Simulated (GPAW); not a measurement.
TaC: relaxation of cell and atoms with RPBE

Crystal: TaC.

```xyz
2
Lattice="0.0000 2.2230 2.2230 2.2230 0.0000 2.2230 2.2230 2.2230 0.0000" Properties=species:S:1:pos:R:3 pbc="T T T"
Ta    0.0000    0.0000    0.0000
C     2.2230    2.2230    2.2230
```

```json
{"Program": "GPAW 26.7.0", "Task": "relaxation of cell and atoms", "Functional": "RPBE", "Potentials or basis": "the program's PAW data sets (release 1.2.1) made for this functional", "Cutoff": "800 eV", "Basis": "pw", "k mesh": "10 × 10 × 10", "Occupations": "fermi-dirac, width 0.05 eV", "Spin": "no spin polarisation", "Maxiter": "150", "Optimizer": "BFGS", "Fmax": "0.02 eV/Å", "Max steps": "60", "Convergence": "density=1e-05 forces=0.0001"}
```

```json
{"Relaxed volume": "11.38 Å³/atom", "Relaxed cell": "a = 3.181 Å, b = 3.181 Å, c = 3.181 Å, α = 60.00°, β = 60.00°, γ = 60.00°", "Space group after relaxing (to 0.05 Å)": "Fm-3m (No. 225)", "Energy gained by relaxing": "15.7 meV/atom", "Ionic steps": "3", "Pressure after relaxing": "0.2 GPa", "Band gap on the k mesh": "none (metal or under the smearing width)"}
```

The path:
```csv
step,energy change (eV),largest force (eV/Å),pressure (GPa),volume (Å³)
1,0.0000,0.0000,12.33,21.97
2,-0.0233,0.0000,5.97,22.37
3,-0.0313,0.0000,0.22,22.77
```

Final structure:
```yaml
crystal:
  lattice:
    - [0.00000, 2.24962, 2.24962]
    - [2.24962, 0.00000, 2.24962]
    - [2.24962, 2.24962, 0.00000]
  atoms:
    - { symbol: Ta, position: [0.00000, 0.00000, 0.00000] }
    - { symbol: C, position: [0.50000, 0.50000, 0.50000] }
```

Levels at points of the mesh, in eV from the Fermi level:
```tsv
k point	band 7	band 8	band 9	band 10	band 11	band 12
(0.00, 0.00, 0.00)	-1.23	-1.23	-0.44	-0.44	-0.44	0.67
(0.50, 0.50, 0.00)	-4.32	-1.74	-1.74	2.54	3.94	3.94
(0.50, 0.50, 0.50)	-5.26	-5.26	2.64	2.64	3.60	5.26
```

It took 61 s on 1 thread of Arm Neoverse V1 (shared host), peak memory 0.21 GiB.

Caveat: the real-space grid changes only in steps as the cell moves. RPBE and its kin give volumes clearly too large for solids.
